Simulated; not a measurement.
Br: the effect of functional

Br:

```
Br
1.0
     3.36325   -2.32255    0.00000
     3.36325    2.32255    0.00000
     0.00000    0.00000    8.70230
Br
4
Cartesian
  3.3632 0.6266 3.3948
  3.3632 1.6959 7.7459
  3.3632 -0.6266 5.3075
  3.3632 -1.6959 0.9564
```

Alike in all runs:

- Program: an electronic-structure code
- Task: band structure
- Potentials or basis: all-electron LAPW, scalar-relativistic
- Cutoff: 319 eV (chosen from the basis error)
- Basis error allowed: 0.002 eV/atom
- k mesh: 7 × 7 × 3
- Occupations: fermi-dirac, width 0.05 eV
- Spin: no spin polarisation

```tsv
functional	gap on the mesh (eV)	pressure (GPa)	largest force (eV/Å)
PBEsol	1.85	0.1	0.72
LDA	1.76	-1.2	0.69
r2SCAN	?	?	?
```

What does the run with functional r2SCAN give?

gap on the mesh 2.23 eV; pressure 0.7 GPa; largest force 0.59 eV/Å.

A k mesh can miss the band edges.

Runs at the PBE level aren't shown here.

Time and hardware: 3 timed runs behind this (inputs of 4 atoms) took 92 s to 1.7 min of wall time each, on 2 threads of Intel Xeon at 2.5 GHz (Skylake/Cascade Lake). The hosts were shared with other jobs. The program was a development build.
